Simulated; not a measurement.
## Pd: the effect of functional

The system is Pd.

```
Pd
1.0
    -1.59297    1.59297    1.59297
     1.59297   -1.59297    1.59297
     1.59297    1.59297   -1.59297
Pd
1
Direct
  0.00000 0.00000 0.00000
```

This isn't the form of Pd at room conditions, which is fcc.

The cell isn't the ideal one: volume scaled by 1.04.

Alike in all runs:

| Item | Value |
| --- | --- |
| Program | unnamed code |
| Task | single point |
| Potentials or basis | all-electron LAPW, scalar-relativistic |
| Cutoff | 265 eV (chosen from the basis error) |
| Basis error allowed | 0.001 eV/atom |
| k mesh | 12 × 12 × 12 |
| Occupations | fermi-dirac, width 0.05 eV |
| Spin | no spin polarisation |

```tsv
functional	pressure (GPa)
LDA	?
PBEsol	-15.0
r2SCAN	-10.8
```

Problem. What does the run with functional LDA give?

Solution. Pressure -20.0 GPa.

Wall-clock times: PBEsol single point, 5.7 s; r2SCAN single point, 7.4 s; LDA single point, 7.8 s. They ran on one thread of AMD EPYC 7R43 (Zen 3). Each time covers all that its run computed. The hosts were shared with other jobs. The program was a development build.
